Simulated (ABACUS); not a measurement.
# GaIr under changes of volume

One of the cells (13.554 Å³/atom); the others are scaled copies at fixed shape and fractional positions:

```
CELL_PARAMETERS angstrom
3.00400 0.00000 0.00000
0.00000 3.00400 0.00000
0.00000 0.00000 3.00400
ATOMIC_POSITIONS crystal
Ir 0.50000 0.50000 0.50000
Ga 0.00000 0.00000 0.00000
```

- Program: ABACUS 3.10.1
- Functional: PBE
- Potentials or basis: PseudoDojo NC SR 0.4.1 PBE standard
- Cutoff: 1102 eV
- Density cutoff: 4408 eV
- Basis: plane waves
- k mesh: 9 × 9 × 9
- Occupations: fermi-dirac, width 0.05 eV
- Spin: no spin polarisation

```tsv
volume (Å³/atom)	energy over the lowest point (meV/atom)	pressure (GPa)
12.741	142.03	32.9
13.012	92.68	25.5
13.283	55.17	18.9
13.554	?	?
13.825	10.70	7.7
14.096	1.60	3.0
14.367	0.00	-1.2
```

Task: What does the run at 13.554 Å³/atom give?

Result: Energy over the lowest point 28.22 meV/atom; pressure 13.0 GPa.

Worked out: A Birch-Murnaghan fit of order 3 (a polynomial in V^(-2/3)) to the other rows has its minimum at 14.29 Å³/atom with B0 = V·E''(V) = 216 GPa and B' = 5.0. It gives 28.22 meV/atom at 13.554 Å³/atom, against the run's 28.22, and -dE/dV = 13.0 GPa, against 13.0.

Energies are extrapolated to zero smearing.

Run times: 7 timed runs behind this (PBE equation of state; inputs of 2 atoms) took 4.1 to 9.2 s of wall time each (median 8.9 s), on 4 MPI ranks of Intel Xeon Platinum 8259CL (Skylake/Cascade Lake). Launch command: `OMP_NUM_THREADS=1 mpirun -np 4 abacus > log`. The hosts were shared with other jobs, which can slow a run.
